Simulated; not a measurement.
**SnO₂: Quadrupolar parameters**

The cell is a measured structure from the Crystallography Open Database (COD) whose atoms were relaxed with PBE, the cell held.

```cif
data_SnO2
_symmetry_space_group_name_H-M 'P4_2/mnm'
_symmetry_Int_Tables_number 136
_cell_length_a 4.7380
_cell_length_b 4.7380
_cell_length_c 3.1865
_cell_angle_alpha 90.000
_cell_angle_beta 90.000
_cell_angle_gamma 90.000
loop_
_atom_site_label
_atom_site_type_symbol
_atom_site_symmetry_multiplicity
_atom_site_Wyckoff_symbol
_atom_site_fract_x
_atom_site_fract_y
_atom_site_fract_z
Sn Sn 2 a 0.0000 0.0000 0.0000
O O 4 f 0.3054 0.3054 0.0000
```

One atom of each set is listed.

Computed with an electronic-structure code: DFT, PBE, plane waves and PAW (field gradients read without the response of the frozen cores, which leaves them typically 4 to 6 % off), scalar-relativistic, 420 eV cutoff, Γ-centred 4×4×6 k-points, Fermi–Dirac smearing 0.02 eV.

C_Q = eQV_zz/h, which is 24.18 MHz for Q = 1 b and V_zz = 10²¹ V/m²; η = (V_xx − V_yy)/V_zz.

17O: I = 5/2, Q = -25.58 mb. Nuclear quadrupole moments: year-2017 set (Pyykkö).

**Question.** Give the quadrupolar parameters of the distinct sites.

**Answer.** 

| site | atoms | first shell | V_zz (10²¹ V/m²) | η | C_Q (MHz) |
| --- | --- | --- | --- | --- | --- |
| Sn | 2 | 6 O at 2.05–2.06 Å | 5.20 | 0.66 | – |
| O | 4 | 3 Sn at 2.05–2.06 Å | -10.87 | 0.15 | 6.72 |

At O V_zz stands upright on the plane through its three neighbours (within 1°).

Sn has no stable isotope with a ground-state quadrupole moment in the table, so no C_Q is given.

At this cell the PBE pressure is 11 GPa, so with PBE the cell would grow if it were relaxed. The entry's cell may itself be off. Without spin–orbit coupling (the program notes it for Sn) the gradients can shift by some per cent, and by up to a factor of two, as the program warns.

The relaxation (3 steps) took 7.6 s of wall time (7.6 s of CPU time) and 0.43 GiB at its peak, on 1 thread of Intel Xeon Platinum 8259CL CPU @ 2.50GHz (Skylake/Cascade Lake) (x86_64; 16 cores open to the job, memory cap 3.0 GiB, no GPU), a shared host with a load of 0.3 a core.
